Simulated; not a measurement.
## Computed properties of EuAgAs

```
Eu Ag As
1.0
     4.51600    0.00000    0.00000
    -2.25800    3.91097    0.00000
     0.00000    0.00000    8.10700
Eu Ag As
2 2 2
Direct
  0.00000 0.00000 0.00000
  0.00000 0.00000 0.50000
  0.33333 0.66667 0.75000
  0.66667 0.33333 0.25000
  0.33333 0.66667 0.25000
  0.66667 0.33333 0.75000
```

Atoms are numbered in the order listed.

The cell is COD entry 7209306, as deposited and not checked against the literature; nothing was relaxed.

Where the f shell is localised, expect the real compound to differ from this run without U.

The magnetic state is the one reached from the start moments; no search over orders was made, so it needn't be the ground state.

No spin–orbit coupling, which matters for the heavy atoms here.

All numbers are computed: DFT, PBE, all-electron LAPW, scalar-relativistic; DFT, PBE, PAW with the program's default frozen-core files, scalar-relativistic.

For LAPW: a Γ-centred 8×8×4 k mesh, Fermi–Dirac smearing of 0.05 eV, basis error target 0.5 meV/atom, spin-polarised from start moments Eu1 7, Eu2 7 μB. PAW takes a cutoff of 420 eV at this cell. The runs share mesh, smearing and spin set-up. Values come from LAPW unless marked.

```json
{"Band gap": "none at this level of theory (metallic, semimetallic, or a small gap that the functional closes)", "Volume per atom": "23.86 Å³"}
```

(1) Give the computed value. Pressure at this cell.

(2) Predict this quantity. Density of states at the Fermi level (0.2 eV bin).

(3) Moment of the cell: what does the calculation give?

(4) Give the computed value. Löwdin charges (with 0.26 e of the cell spilling out of the atomic basis, so their sizes and signs hang on that basis).

(5) Predict this quantity. Bader charges (from the PAW run).

(6) Moments in the spheres: what does the calculation give?

(7) Give the computed value. Stress xx, yy, zz (compression positive).

Results:

(1) 0.52 GPa.

(2) 0.81 states/eV per cell.

(3) 13.99 μB.

(4) Eu1 0.04, Ag3 0.63, As5 -0.54 e.

(5) Eu1 +1.33, Ag3 -0.33, As5 -1.01 e.

(6) Eu1 6.83, Ag3 0.01, As5 -0.05 μB.

(7) 0.90, 0.90, -0.25 GPa.

Of two timed runs behind this (inputs of 6 atoms), the shorter took 80 s of wall time and the longer 6.2 min, on 2 threads (processor not recorded). The program was a development build.
